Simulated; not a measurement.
# NbRu (Pm-3m): equation of state

How stiff is NbRu in PBE, and what volume does it want? The cell is scaled to several volumes.

Everything below comes from runs of the program. Logs are shortened: lines on timing, memory, paths and dates and some standing lists are left out, and cuts for length are marked.

### 1 The structure

It takes space group Pm-3m (No. 221, cubic). The conventional cell has a = 3.184 Å, b = 3.184 Å, c = 3.184 Å, α = 90.00°, β = 90.00°, γ = 90.00°. Ru (site symmetry m-3m) has 8 Nb at 2.76 Å as nearest neighbours. Nb (site symmetry m-3m) is surrounded by 8 Ru at 2.76 Å.

### 2 Equation of state, PBE

Potentials or basis: all-electron LAPW, scalar-relativistic.

No new run: the results of the series are fitted here.

Results:

```yaml
Equilibrium_volume: 15.99 Å³/atom
Bulk_modulus: 231 GPa
Pressure_derivative_of_the_bulk_modulus: 4.3
```

Energy against volume, from the lowest point:
```csv
volume (Å³/atom),energy (meV/atom)
15.171,32.31
15.494,10.82
15.817,0.42
16.139,0.00
16.462,8.55
16.785,25.16
17.108,49.00
```

Timing: the PBE equation of state behind this (2 atoms in its input) took 3.1 min of wall time on one thread of Arm Neoverse N1. The host was shared, and the program was a development build.
